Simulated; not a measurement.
## VN: symmetry broken, then relaxed

Level of theory: DFT PBE, scalar-relativistic, plane waves, PAW. Cutoff 420 eV, Γ-centred 14×14×14 k-points, Gaussian smearing of 0.15 eV. No spin polarisation. Energies are free energies at this smearing, counted from the undisturbed cell; pressure is positive in compression.

The starting cell (relaxed at this level):

```
V N
1.0
     0.00000    2.05829    2.05829
     2.05829    0.00000    2.05829
     2.05829    2.05829    0.00000
V N
1 1
Direct
  0.00000 0.00000 0.00000
  0.50000 0.50000 0.50000
```

The atoms are displaced (Å, in the unstrained cell):

```
atom ux uy uz
  V1   0.224  -0.029   0.230
  N2  -0.224   0.029  -0.230
```

The cell is strained by (-0.1337, 0.2139, -0.0729, 0.0250, -0.0911, -0.2243) (xx, yy, zz, yz, xz, xy; engineering shear). The atoms are then relaxed in that fixed cell.

Task: How much of the energy do the atoms recover?

Result: The disturbance cost 2365.3 meV/atom, and 356.3 meV/atom remain in the strained cell. The final space group reads P1 (tolerance 0.05 Å).

Final structure:

```
CELL_PARAMETERS angstrom
-0.32455 2.52423 1.93389
1.68945 -0.20510 1.81444
1.55231 2.26764 -0.06796
ATOMIC_POSITIONS crystal
V 0.95540 0.04736 0.91393
N 0.54460 0.45264 0.58607
```

The relaxation, step by step (energy from the first step):

```csv
step,ΔE (meV/atom),largest force component (eV/Å),pressure (GPa)
1,0.0,12.046,n/a
2,-618.8,8.281,n/a
3,-1581.2,2.239,n/a
4,-1887.5,2.061,n/a
5,-2007.6,0.277,n/a
6,-2008.9,0.069,n/a
7,-2009.1,0.030,n/a
8,-2009.1,0.001,n/a
```

Frames along the relaxation (Å, eV/Å):

```xyz
2
Lattice="-0.325 2.524 1.934 1.689 -0.205 1.814 1.552 2.268 -0.068" Properties=species:S:1:pos:R:3:forces:R:3 pbc="T T T" step=1
V     0.187   -0.058    0.202  -12.046    0.237   -6.063
N     1.271    2.351    1.638   12.046   -0.237    6.063
2
Lattice="-0.325 2.524 1.934 1.689 -0.205 1.814 1.552 2.268 -0.068" Properties=species:S:1:pos:R:3:forces:R:3 pbc="T T T" step=2
V     0.143   -0.059    0.172   -8.281   -0.116   -5.086
N     1.315    2.352    1.669    8.281    0.116    5.086
2
Lattice="-0.325 2.524 1.934 1.689 -0.205 1.814 1.552 2.268 -0.068" Properties=species:S:1:pos:R:3:forces:R:3 pbc="T T T" step=3
V     0.028   -0.081    0.016   -2.239   -1.199   -0.262
N     1.430    2.375    1.824    2.239    1.199    0.262
2
Lattice="-0.325 2.524 1.934 1.689 -0.205 1.814 1.552 2.268 -0.068" Properties=species:S:1:pos:R:3:forces:R:3 pbc="T T T" step=4
V    -0.065   -0.249   -0.038    1.761   -2.061    0.983
N     1.524    2.543    1.879   -1.761    2.061   -0.983
2
Lattice="-0.325 2.524 1.934 1.689 -0.205 1.814 1.552 2.268 -0.068" Properties=species:S:1:pos:R:3:forces:R:3 pbc="T T T" step=5
V    -0.037   -0.310    0.011   -0.046   -0.277   -0.133
N     1.496    2.603    1.829    0.046    0.277    0.133
2
Lattice="-0.325 2.524 1.934 1.689 -0.205 1.814 1.552 2.268 -0.068" Properties=species:S:1:pos:R:3:forces:R:3 pbc="T T T" step=6
V    -0.041   -0.319    0.002    0.069    0.031    0.068
N     1.499    2.612    1.838   -0.069   -0.031   -0.068
2
Lattice="-0.325 2.524 1.934 1.689 -0.205 1.814 1.552 2.268 -0.068" Properties=species:S:1:pos:R:3:forces:R:3 pbc="T T T" step=7
V    -0.038   -0.317    0.006   -0.030    0.001   -0.018
N     1.497    2.611    1.834    0.030   -0.001    0.018
2
Lattice="-0.325 2.524 1.934 1.689 -0.205 1.814 1.552 2.268 -0.068" Properties=species:S:1:pos:R:3:forces:R:3 pbc="T T T" step=8
V    -0.039   -0.317    0.006    0.001   -0.001    0.001
N     1.498    2.611    1.835   -0.001    0.001   -0.001
```

Cost: 3 runs of about 7.2 core-minutes in all, on Intel Xeon Platinum 8259CL (Skylake/Cascade Lake) (shared hosts).